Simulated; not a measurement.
**Which start gave this state of CrF3?**

System: CrF3, an experimental structure (space group R-3c); the cell holds 8 atoms. The computed pressure is over 10 GPa in size, so the cell is far from the computed equilibrium volume (the chosen U may not suit it). Source: COD entry 2102654; the sample's temperature and pressure aren't taken into account, and it need not be the stable phase.

```yaml
crystal:
  lattice:
    - [2.42965, 1.40276, 4.41097]
    - [-2.42965, 1.40276, 4.41097]
    - [0.00000, -2.80552, 4.41097]
  atoms:
    - { symbol: Cr, position: [0.50000, 0.50000, 0.50000] }
    - { symbol: Cr, position: [0.00000, 0.00000, 0.00000] }
    - { symbol: F, position: [0.38380, 0.11620, 0.75000] }
    - { symbol: F, position: [0.75000, 0.38380, 0.11620] }
    - { symbol: F, position: [0.11620, 0.75000, 0.38380] }
    - { symbol: F, position: [0.61620, 0.88380, 0.25000] }
    - { symbol: F, position: [0.25000, 0.61620, 0.88380] }
    - { symbol: F, position: [0.88380, 0.25000, 0.61620] }
```

Numbers behind element symbols give the atom's place in this list.

Theory: DFT, PBE+U, PAW, plane waves, scalar-relativistic (development build ahead of 0.2.0).

```
Hubbard term (Dudarev form) : U − J = 5.5 eV on Cr d, on Löwdin-orthonormalised all-electron atomic orbitals
Plane-wave cutoff           : 420 eV
k-point mesh                : 5×5×5 (Γ-centred)
Occupations                 : Fermi–Dirac smearing, 0.02 eV
```

The total moment includes the space between the atomic spheres.

A static U favours moments and orbital order; the result depends on U and need not be the measured state.

A plain SCF has the search for lower states switched off and ends at the first converged state. Default search: extra SCF cycles where an unstable direction or a doubtful shell filling shows. With a search on, the program may also reshape the start on open shells. Ends within 0.2 meV/atom and 0.1 μB count as one state.

One run gave this history:

```json
{"iteration": "1", "Harris–Foulkes energy + 11604 (eV)": "0.4924", "largest residual (eV)": "2.74e+01", "M (μB)": "0.00", "absolute moment (μB)": "7.51"}
{"iteration": "2", "Harris–Foulkes energy + 11604 (eV)": "3.3019", "largest residual (eV)": "7.02e-01", "M (μB)": "0.00", "absolute moment (μB)": "6.87"}
{"iteration": "3", "Harris–Foulkes energy + 11604 (eV)": "1.6819", "largest residual (eV)": "4.13e-01", "M (μB)": "0.00", "absolute moment (μB)": "6.69"}
{"iteration": "4", "Harris–Foulkes energy + 11604 (eV)": "0.5532", "largest residual (eV)": "7.35e-02", "M (μB)": "0.00", "absolute moment (μB)": "6.59"}
{"iteration": "5", "Harris–Foulkes energy + 11604 (eV)": "0.0407", "largest residual (eV)": "1.48e-01", "M (μB)": "0.00", "absolute moment (μB)": "6.44"}
{"iteration": "6", "Harris–Foulkes energy + 11604 (eV)": "-0.2313", "largest residual (eV)": "6.35e-02", "M (μB)": "0.00", "absolute moment (μB)": "6.38"}
{"iteration": "8", "Harris–Foulkes energy + 11604 (eV)": "-0.4606", "largest residual (eV)": "1.99e-02", "M (μB)": "0.00", "absolute moment (μB)": "6.28"}
{"iteration": "9", "Harris–Foulkes energy + 11604 (eV)": "-0.5065", "largest residual (eV)": "1.25e-02", "M (μB)": "0.00", "absolute moment (μB)": "6.25"}
{"iteration": "10", "Harris–Foulkes energy + 11604 (eV)": "-0.5336", "largest residual (eV)": "9.02e-03", "M (μB)": "0.00", "absolute moment (μB)": "6.22"}
{"iteration": "11", "Harris–Foulkes energy + 11604 (eV)": "-0.5491", "largest residual (eV)": "5.99e-03", "M (μB)": "0.00", "absolute moment (μB)": "6.19"}
{"iteration": "13", "Harris–Foulkes energy + 11604 (eV)": "-0.5711", "largest residual (eV)": "1.63e-04", "M (μB)": "0.00", "absolute moment (μB)": "6.10"}
{"iteration": "14", "Harris–Foulkes energy + 11604 (eV)": "-0.5711", "largest residual (eV)": "9.45e-06", "M (μB)": "0.00", "absolute moment (μB)": "6.10"}
{"iteration": "15", "Harris–Foulkes energy + 11604 (eV)": "-0.5711", "largest residual (eV)": "5.26e-07", "M (μB)": "0.00", "absolute moment (μB)": "6.10"}
{"iteration": "17", "Harris–Foulkes energy + 11604 (eV)": "-0.5711", "largest residual (eV)": "1.98e-07", "M (μB)": "0.00", "absolute moment (μB)": "6.10"}
{"iteration": "18", "Harris–Foulkes energy + 11604 (eV)": "-0.5711", "largest residual (eV)": "1.48e-08", "M (μB)": "0.00", "absolute moment (μB)": "6.10"}
```

It ended antiferromagnetic, site moments Cr1 2.39, Cr2 -2.39 μB, total 0.00 μB per cell, a gap of 4.36 eV on the k-mesh.

Task: These set-ups ended in different states. Which one gave the run above?
A. spin on, no moments given (the program may seed its own), plain SCF
B. a moment on one site alone, plain SCF [Cr2 3.00 μB]
C. opposed moments +-, default search for lower states [Cr1 3.00, Cr2 -3.00 μB]

Result: C. The others ended as follows, with energies against this run: “spin on, no moments given (the program may seed its own), plain SCF” ferromagnetic, -0.6 meV/atom; “a moment on one site alone, plain SCF” ferrimagnetic, +397 meV/atom.

Run times: 3 timed runs behind this (inputs of 8 atoms) needed 8.1 to 27 s of wall time each, on 2 threads (processor not recorded).
